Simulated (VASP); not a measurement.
# ZrS (P4/nmm) in VASP: notebook, part 2 of 2

VASP 6.6.1. Earlier steps stand in the parts before.

**4. Single point, PBE**

File INCAR:

```
PREC = Accurate
ENCUT = 450
EDIFF = 1E-7
ISMEAR = 0
SIGMA = 0.02
LREAL = False
LASPH = True
NELM = 80
ALGO = Normal
ISIF = 2
LWAVE = False
LCHARG = True
GGA = PE
LELF = True
LVHAR = True
NBANDS = 26
```

File KPOINTS:

```
regular mesh
0
Gamma
  4 4 2
```

File POSCAR:

```
ZrS
1.0
    3.5500000000      0.0000000000      0.0000000000
    0.0000000000      3.5500000000      0.0000000000
    0.0000000000      0.0000000000      6.3100000000
Zr S
2 2
Direct
    0.5000000000      0.0000000000      0.8100000000
    0.0000000000      0.5000000000      0.1900000000
    0.5000000000      0.0000000000      0.3100000000
    0.0000000000      0.5000000000      0.6900000000
```

Potentials or basis: VASP PAW PBE potentials, release 64 (Zr_sv_GW, S_GW).

Launch:

```
$ cat potpaw_PBE.64/Zr_sv_GW/POTCAR potpaw_PBE.64/S_GW/POTCAR > POTCAR
$ mpirun -np 1 vasp_std > vasp.out
```

OUTCAR:

```text
PREC = Accurate
   ENCUT = 450
   EDIFF = 1E-7
   ISMEAR = 0
   LREAL = False
   LASPH = True
   NELM = 80
   ISIF = 2
   GGA = PE

 ion  position               nearest neighbor table
   1  0.500  0.000  0.810-
   2  0.000  0.500  0.190-
   3  0.500  0.000  0.310-
   4  0.000  0.500  0.690-

  LATTYP: Found a simple tetragonal cell.
 ALAT       =     3.5500000000
 C/A-ratio  =     1.7774647887

  Lattice vectors:

 A1 = (   3.5500000000,   0.0000000000,   0.0000000000)
 A2 = (   0.0000000000,   3.5500000000,   0.0000000000)
 A3 = (   0.0000000000,   0.0000000000,   6.3100000000)

Analysis of symmetry for initial positions (statically):
=====================================================================
 Subroutine PRICEL returns:
 Original cell was already a primitive cell.

 Routine SETGRP: Setting up the symmetry group for a
 simple tetragonal supercell.

[... 154 lines left out ...]
  ext. energy  EPLUGINS =         0.00000000
  ---------------------------------------------------
  free energy    TOTEN  =       -34.29914699 eV

  energy without entropy =      -34.29802348  energy(sigma->0) =      -34.29858524

 E-fermi :   8.9818     XC(G=0): -10.8789

 val. band max:        8.9722266006   @ k =   0.2500   0.0000   0.0000
 cond. band min:       9.0591386694   @ k =   0.2500   0.0000   0.0000
 fundamental gap:      0.0869120688
 Fermi energy:         8.9817653252

 k-point     1 :       0.0000    0.0000    0.0000
  band No.  band energies     occupation
      1     -40.7960      2.00000
      2     -40.7623      2.00000
      3     -18.9014      2.00000
      4     -18.7908      2.00000
      5     -18.7908      2.00000
      6     -18.7026      2.00000
[... 337 lines left out ...]
     25      12.8067      0.00000
     26      12.8124      0.00000

------------------------ aborting loop because EDIFF is reached ----------------------------------------

  FORCE on cell =-STRESS in cart. coord.  units (eV):
  Direction    XX          YY          ZZ          XY          YZ          ZX
  --------------------------------------------------------------------------------------
  -------------------------------------------------------------------------------------
  Total       -2.6517657     -2.6517657     -4.0351113      0.0000000      0.0000000     -0.0000000
  in kB      -53.4268612    -53.4268612    -81.2980332      0.0000000      0.0000000     -0.0000000
  external PRESSURE =     -62.7172518 kB  Pullay stress =       0.0000000 kB

 VOLUME and BASIS-vectors are now :
 -----------------------------------------------------------------------------
  energy-cutoff  :      450.00
  volume of cell :       79.52
      direct lattice vectors                 reciprocal lattice vectors
     3.550000000  0.000000000  0.000000000     0.281690141  0.000000000  0.000000000
     0.000000000  3.550000000  0.000000000     0.000000000  0.281690141  0.000000000
     0.000000000  0.000000000  6.310000000     0.000000000  0.000000000  0.158478605

 POSITION                                       TOTAL-FORCE (eV/Angst)
 -----------------------------------------------------------------------------------
      1.77500      0.00000      5.11110        -0.000000     -0.000000      0.699384
      0.00000      1.77500      1.19890        -0.000000     -0.000000     -0.699384
      1.77500      0.00000      1.95610         0.000000      0.000000      0.212414
      0.00000      1.77500      4.35390        -0.000000      0.000000     -0.212414
 -----------------------------------------------------------------------------------
    total drift:                               -0.000000      0.000000      0.000000

  FREE ENERGIE OF THE ION-ELECTRON SYSTEM (eV)
  ---------------------------------------------------
  free  energy   TOTEN  =       -34.2991469947 eV

  energy  without entropy=      -34.2980234844  energy(sigma->0) =      -34.29858524
```

It took 17 s on 1 thread of Intel Xeon 6975P-C (Granite Rapids), shared host; peak memory 0.2 GiB.

Results:

| Property | Result |
| --- | --- |
| Free energy | -34.2991 eV |
| Pressure | -6.3 GPa |
| Largest force | 0.699 eV/Å |
| Band gap on the k mesh | none (metal or under the smearing width) |

Forces on the atoms (eV/Å):
```
Zr   0.000  0.000  0.699
Zr   0.000  0.000 -0.699
S    0.000  0.000  0.212
S    0.000  0.000 -0.212
```

Stress tensor (GPa, compression positive):
```
-5.34  0.00  0.00
 0.00 -5.34  0.00
 0.00  0.00 -8.13
```

Levels at points of the mesh, in eV from the Fermi level:
```tsv
k point	band 15	band 16	band 17	band 18	band 19	band 20	band 21	band 22
(0.00, 0.00, 0.00)	-2.95	-2.95	-2.64	-1.40	-0.60	0.67	0.72	0.72
(0.50, 0.00, 0.00)	-4.51	-4.51	-0.41	-0.41	0.85	0.85	0.93	0.93
(0.50, 0.50, 0.00)	-4.23	-4.23	-1.56	-1.56	0.93	0.93	3.19	3.19
(0.00, 0.00, 0.50)	-2.80	-2.80	-2.46	-1.68	0.73	0.73	0.75	1.24
(0.50, 0.00, 0.50)	-4.39	-4.39	-0.50	-0.50	1.34	1.34	1.77	1.77
(0.50, 0.50, 0.50)	-4.53	-4.53	-1.48	-1.48	2.58	2.58	3.14	3.14
```

Caveat: the k mesh is coarse (spacing up to 0.50 Å⁻¹), so the values aren't converged.

**5. The reference run**

An earlier run on the cell as given: functional PBE; potentials or basis VASP PAW PBE potentials, release 64 (Zr_sv, S); cutoff 520 eV; k mesh 8 × 8 × 4; occupations fermi-dirac, width 0.05 eV; no spin polarisation.

* Pressure: -6.3 GPa
* Largest force: 0.630 eV/Å
* Band gap on the k mesh: none (metal or under the smearing width)

**6. Summary**

| potentials or basis | k mesh | cutoff (eV) | smearing | mesh quality | gap on the mesh (eV) | pressure (GPa) | largest force (eV/Å) |
| --- | --- | --- | --- | --- | --- | --- | --- |
| VASP PAW PBE potentials, release 64 (Zr_sv_GW, S_GW) | 4 × 4 × 2 | 450 | gaussian 0.02 eV | coarse | none | -6.3 | 0.70 |
| VASP PAW PBE potentials, release 64 (Zr_sv_GW, S_GW) | 3 × 3 × 2 | 450 | gaussian 0.02 eV | coarse | none | -5.8 | 0.55 |
| VASP PAW PBE potentials, release 64 (Zr_sv, S) | 8 × 8 × 4 | 520 | fermi-dirac 0.05 eV | not flagged | none | -6.3 | 0.63 |

Alike in all rows: task single point; level PBE; no spin polarisation; cell as given.

Caveats: some runs use coarse meshes.

Absolute energies hang on the potentials; compare differences alone.
